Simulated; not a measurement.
A relaxation computed with an electronic-structure code, from input to last step.

```yaml
crystal:
  lattice:
    - [3.3998106524, 0.0, 0.0]
    - [0.0, 3.8408342156, 0.0]
    - [0.0, 0.0, 8.4720224821]
  atoms:
    - { symbol: V, position: [0.0, 0.5, 0.1116175479], spin: 1.7 }
    - { symbol: V, position: [0.5, 0.0, 0.8883824521], spin: 1.7 }
    - { symbol: Cl, position: [0.5, 0.5, 0.3162622297] }
    - { symbol: Cl, position: [0.0, 0.0, 0.6837377703] }
    - { symbol: O, position: [0.5, 0.5, 0.9588732122] }
    - { symbol: O, position: [0.0, 0.0, 0.0411267878] }
basis:
  ecutwfc: 420
kpoints:
  mp_grid: { grid: [8, 8, 4] }
hamiltonian:
  xc: pbe
  dispersion: d3bj
  hubbard: { sites: [{ species: V, l: d, u_eff: 3.25 }] }
scf:
  occupations: { method: gaussian, width: 0.02 }
output:
  forces: true
  stress: true
  eigenvalues: true
  populations: true
magnetization:
  spin_polarized: true
relax:
  adjacent_minimum: "off"
  f_tol: 0.01
  max_steps: 30
  cell: { stress_tol: 0.1, fix: [volume] }
```

```bash
dft run input.yaml --threads 2 --pin off --max-ram 5120MiB --backend cpu --events-out ev --progress --plain --runs-dir out
```

These are results of DFT PBE+U+D3(BJ), scalar-relativistic, plane waves, PAW, not measurements.

The volume is held at 1.1 times that of the relaxed cell.

Of 7 frames 6 are shown, positions in Å and forces in eV/Å; the SCF threshold varies from step to step. Steps run on the plane waves of an earlier cell, with a Pulay correction in the pressure. The basis is chosen afresh for the last frame, the zero of the energies, and at times for earlier ones too; energy and pressure step there, also at an unchanged geometry.

```xyz
6
Lattice="3.3998 0.0000 0.0000 0.0000 3.8408 0.0000 0.0000 0.0000 8.4720" Properties=species:S:1:pos:R:3:forces:R:3 pbc="T T T" step=1 free_energy_over_end_meV_per_atom=7.11 pressure_GPa=-4.35
V     0.0000    1.9204    0.9456    0.0000    0.0000   -0.1658
V     1.6999    0.0000    7.5264    0.0000    0.0000    0.1658
Cl    1.6999    1.9204    2.6794    0.0000    0.0000   -0.3152
Cl    0.0000    0.0000    5.7926    0.0000    0.0000    0.3152
O     1.6999    1.9204    8.1236    0.0000    0.0000    0.1056
O     0.0000    0.0000    0.3484    0.0000    0.0000   -0.1056
6
Lattice="3.3830 0.0000 0.0000 0.0000 3.8165 0.0000 0.0000 0.0000 8.5685" Properties=species:S:1:pos:R:3:forces:R:3 pbc="T T T" step=2 free_energy_over_end_meV_per_atom=1.03 pressure_GPa=-2.04
V     0.0000    1.9082    0.9316    0.0000    0.0000   -0.0921
V     1.6915    0.0000    7.6368    0.0000    0.0000    0.0921
Cl    1.6915    1.9082    2.6382    0.0000    0.0000    0.0034
Cl    0.0000    0.0000    5.9303    0.0000    0.0000   -0.0034
O     1.6915    1.9082    8.2254    0.0000    0.0000   -0.0054
O     0.0000    0.0000    0.3430    0.0000    0.0000    0.0054
6
Lattice="3.3576 0.0000 0.0000 0.0000 3.7997 0.0000 0.0000 0.0000 8.6713" Properties=species:S:1:pos:R:3:forces:R:3 pbc="T T T" step=3 free_energy_over_end_meV_per_atom=0.19 pressure_GPa=-1.12
V     0.0000    1.8999    0.9326    0.0000    0.0000    0.0010
V     1.6788    0.0000    7.7387    0.0000    0.0000   -0.0010
Cl    1.6788    1.8999    2.6463    0.0000    0.0000    0.0118
Cl    0.0000    0.0000    6.0250    0.0000    0.0000   -0.0118
O     1.6788    1.8999    8.3257    0.0000    0.0000    0.0071
O     0.0000    0.0000    0.3456    0.0000    0.0000   -0.0071
6
Lattice="3.3603 0.0000 0.0000 0.0000 3.7973 0.0000 0.0000 0.0000 8.6699" Properties=species:S:1:pos:R:3:forces:R:3 pbc="T T T" step=4 free_energy_over_end_meV_per_atom=0.17 pressure_GPa=-1.17
V     0.0000    1.8986    0.9334    0.0000    0.0000    0.0082
V     1.6802    0.0000    7.7365    0.0000    0.0000   -0.0082
Cl    1.6802    1.8986    2.6475    0.0000    0.0000    0.0001
Cl    0.0000    0.0000    6.0224    0.0000    0.0000   -0.0001
O     1.6802    1.8986    8.3259    0.0000    0.0000    0.0049
O     0.0000    0.0000    0.3440    0.0000    0.0000   -0.0049
6
Lattice="3.3603 0.0000 0.0000 0.0000 3.7973 0.0000 0.0000 0.0000 8.6699" Properties=species:S:1:pos:R:3:forces:R:3 pbc="T T T" step=5 free_energy_over_end_meV_per_atom=0.02 pressure_GPa=-1.15
V     0.0000    1.8986    0.9334    0.0000    0.0000    0.0078
V     1.6802    0.0000    7.7365    0.0000    0.0000   -0.0078
Cl    1.6802    1.8986    2.6475    0.0000    0.0000    0.0001
Cl    0.0000    0.0000    6.0224    0.0000    0.0000   -0.0001
O     1.6802    1.8986    8.3259    0.0000    0.0000    0.0049
O     0.0000    0.0000    0.3440    0.0000    0.0000   -0.0049
6
Lattice="3.3589 0.0000 0.0000 0.0000 3.7929 0.0000 0.0000 0.0000 8.6836" Properties=species:S:1:pos:R:3:forces:R:3 pbc="T T T" step=7 free_energy_over_end_meV_per_atom=0.00 pressure_GPa=-1.09
V     0.0000    1.8964    0.9357    0.0000    0.0000   -0.0009
V     1.6795    0.0000    7.7479    0.0000    0.0000    0.0009
Cl    1.6795    1.8964    2.6503    0.0000    0.0000   -0.0009
Cl    0.0000    0.0000    6.0333    0.0000    0.0000    0.0009
O     1.6795    1.8964    8.3410    0.0000    0.0000    0.0025
O     0.0000    0.0000    0.3425    0.0000    0.0000   -0.0025
```

The run took 2.1 min on 2 threads of Arm Neoverse V2, with other jobs on the host, peak memory 0.94 GiB.

The state reached may not be the lowest one. Moments started parallel, and an antiferromagnetic order may lie lower.